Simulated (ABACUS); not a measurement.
The system is SnS2 (Berndtite-2T).

```
Sn S
1.0
     3.63900    0.00000    0.00000
    -1.81950    3.15147    0.00000
     0.00000    0.00000    5.86800
Sn S
1 2
Direct
  0.00000 0.00000 0.00000
  0.66667 0.33333 0.75000
  0.33333 0.66667 0.25000
```

| Property | Result |
| --- | --- |
| Program | ABACUS 3.10.1 |
| Task | single point |
| Functional | PBE |
| Potentials or basis | PseudoDojo NC SR 0.4.1 PBE standard |
| Cutoff | 1361 eV |
| Density cutoff | 5442 eV |
| Basis | DZP LCAO (the cutoffs set its grid) |
| k mesh | 8 × 8 × 5 |
| Occupations | fermi-dirac, width 0.05 eV |
| Spin | no spin polarisation |

On this cell: pressure 6.5 GPa; largest force 0.601 eV/Å; band gap on the k mesh 1.38 eV, indirect (least direct gap 1.93 eV).

The same run follows on a disturbed copy (atoms moved at random, drawn with an rms of 0.05 Å):

```
CELL_PARAMETERS angstrom
3.63900 0.00000 0.00000
-1.81950 3.15147 0.00000
0.00000 0.00000 5.86800
ATOMIC_POSITIONS crystal
Sn 0.99016 0.98852 0.00451
S 0.66031 0.33255 0.74897
S 0.33613 0.66775 0.24460
```

Q: What changes?

A: The energy moves by +15.4 meV/atom; pressure 7.3 GPa; largest force 1.269 eV/Å; band gap on the k mesh 1.37 eV, indirect (least direct gap 1.92 eV).

Forces on the atoms (eV/Å):
```
Sn   0.112  0.331 -0.911
S    0.052 -0.129 -0.330
S   -0.164 -0.202  1.242
```

Stress tensor (GPa, compression positive):
```
 7.45  0.19 -0.65
 0.19  7.14 -0.20
-0.65 -0.20  7.17
```

Caveats: the atomic orbitals were generated for these runs and aren't a published set; spin-orbit coupling is left out, which moves the levels of the heavy elements; an odd mesh through Γ misses points on the zone boundary, where band edges often lie; the basis of atomic orbitals isn't converged, which shifts pressures, moduli and gaps; this functional lacks dispersion, which binds the layers, so the pressure and a relaxed spacing across them are unreliable (some runs).

Run times: of two timed runs behind this (PBE single point; inputs of 3 atoms), the shorter took 6.2 s of wall time and the longer 8.9 s, on 4 MPI ranks of AMD EPYC 7B13 (Zen 3). Launch command: `OMP_NUM_THREADS=1 mpirun -np 4 abacus > log`. The hosts were shared with other jobs.
